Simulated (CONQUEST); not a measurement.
# NbRu: equation of state with PBE

NbRu:

```
Ru Nb
1.0
     3.18400    0.00000    0.00000
     0.00000    3.18400    0.00000
     0.00000    0.00000    3.18400
Ru Nb
1 1
Direct
  0.50000 0.50000 0.50000
  0.00000 0.00000 0.00000
```

- Program: CONQUEST 1.3
- Task: equation of state
- Functional: PBE
- Potentials or basis: PseudoDojo NC PBE, DZP, grid of 32 × 32 × 32 points
- k mesh: 8 × 8 × 8
- Occupations: fermi-dirac, width 0.05 eV
- Spin: no spin polarisation
- Solver: diagonalisation
- SCF tolerance: 1e-06

```
Equilibrium volume                      : 16.15 Å³/atom
Bulk modulus                            : 237 GPa
Pressure derivative of the bulk modulus : 4.6 (rough: it moves with the points fitted)
```

Energy against volume, from the lowest point:
```
volume (Å³/atom)  energy (meV/atom)
          15.171              48.61
          15.494              20.93
          15.817               4.53
          16.139               0.00
          16.462               3.64
          16.785              17.02
          17.108              37.37
```

All runs of the series together: 14 min on 1 thread of Intel(R) Xeon(R) Platinum 8488C (Sapphire Rapids), with other jobs on the host.

Caveat: the DZP basis gives volumes some 2 % larger than converged bases do, and moduli off by several per cent; the basis of atomic orbitals isn't converged, which shifts pressures, moduli and gaps.
